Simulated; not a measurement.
# NiTe (P6_3/mmc): equation of state

One table from this session's results is given with a row withheld; the runs are named, their logs left out.

Program: an electronic-structure code. Level of theory: DFT PBE, scalar-relativistic, plane waves, PAW. These are calculated values, not measurements.

## The starting structure

It takes space group P6_3/mmc (No. 194, hexagonal). Conventional cell: a = 4.029 Å, b = 4.029 Å, c = 5.288 Å, α = 90.00°, β = 90.00°, γ = 120.00°. Ni (site symmetry -3m) has 2 Ni at 2.64 Å and 6 Te at 2.68 Å as nearest neighbours. Te (site symmetry -6m2) has 6 Ni at 2.68 Å as nearest neighbours.

As a file:

```
CELL_PARAMETERS angstrom
4.02913 0.00000 0.00000
-2.01457 3.48933 0.00000
0.00000 0.00000 5.28837
ATOMIC_POSITIONS crystal
Ni 0.00000 0.00000 0.00000
Ni 0.00000 0.00000 0.50000
Te 0.33333 0.66667 0.25000
Te 0.66667 0.33333 0.75000
```

This cell comes from an earlier session at PBE: 18.587 Å³/atom at 0.00 GPa, on a 10×10×6 mesh.

Volume factors to run: 0.980, 1.020, 0.960, 1.040.

Set-up of the first run:

Contents of input.yaml:

```yaml
crystal:
  lattice:
    - [4.0020889228, 0.0, 0.0]
    - [-2.0010444614, 3.4659106754, 0.0]
    - [0.0, 0.0, 5.25287182]
  atoms:
    - { symbol: Ni, position: [0.0, 0.0, 0.0] }
    - { symbol: Ni, position: [0.0, 0.0, 0.5] }
    - { symbol: Te, position: [0.3333333333, 0.6666666667, 0.25] }
    - { symbol: Te, position: [0.6666666667, 0.3333333333, 0.75] }
basis:
  ecutwfc: 420
  ecutrho_ratio: 4
kpoints:
  mp_grid: { grid: [10, 10, 6] }
hamiltonian:
  xc: pbe
scf:
  occupations: { method: gaussian, width: 0.05 }
output:
  forces: true
  stress: true
  eigenvalues: true
relax:
  f_tol: 0.01
  max_steps: 40
  cell: { stress_tol: 0.1, fix: [volume] }
```

Run with:

```
dft run input.yaml --threads 2 --pin off --max-ram 5120MiB --backend cpu --events-out ev --progress --plain --runs-dir out
```

Steps of the session up to this table: Volume × 0.980; At 1.020 of the relaxed volume; Scaling the volume by 0.960; Volume × 1.040.

One table of the session follows, with a row left open; its other results are not shown here.

| volume (Å³/atom) | energy (meV/atom) | pressure (GPa) |
| --- | --- | --- |
| 17.844 | 10.00 | 4.53 |
| 18.215 | ? | ? |
| 18.587 | 0.00 | 0.00 |
| 18.959 | 2.25 | -1.90 |
| 19.331 | 8.64 | -3.58 |

Q: Estimate the row for volume (Å³/atom) = 18.215 from the others.

Worked estimate for «energy (meV/atom)». A straight line through the neighbours (17.844, 10.00) and (18.587, 0.00) gives 10.00 + (0.00 − 10.00) × (18.215 − 17.844) / (18.587 − 17.844) = 5.01; a parabola fitted to 3 rows on both sides gives 2.59.

As computed: energy (meV/atom): 2.39; pressure (GPa): 2.13. In «energy (meV/atom)» the line misses by +2.62 and the parabola by +0.20.

volume (Å³/atom), energy (meV/atom) and a bar:
```
    17.84       10.0 ##############################
    18.22        2.4 #######
    18.59        0.0 
    18.96        2.3 #######
    19.33        8.6 ##########################
```

Limits of these values: Spin–orbit coupling is left out, though the cell holds Te; it can open a gap where p bands cross.

Wall-clock times with 4 atoms in the input, where recorded: PBE fixed-volume relaxation (4 runs), 16 to 19 s each; PBE single point, 34 s. They ran on 2 threads of Intel Xeon at 2.7 GHz. Each time covers all that its run computed. The hosts were shared, so the times are rough. The program was a development build.
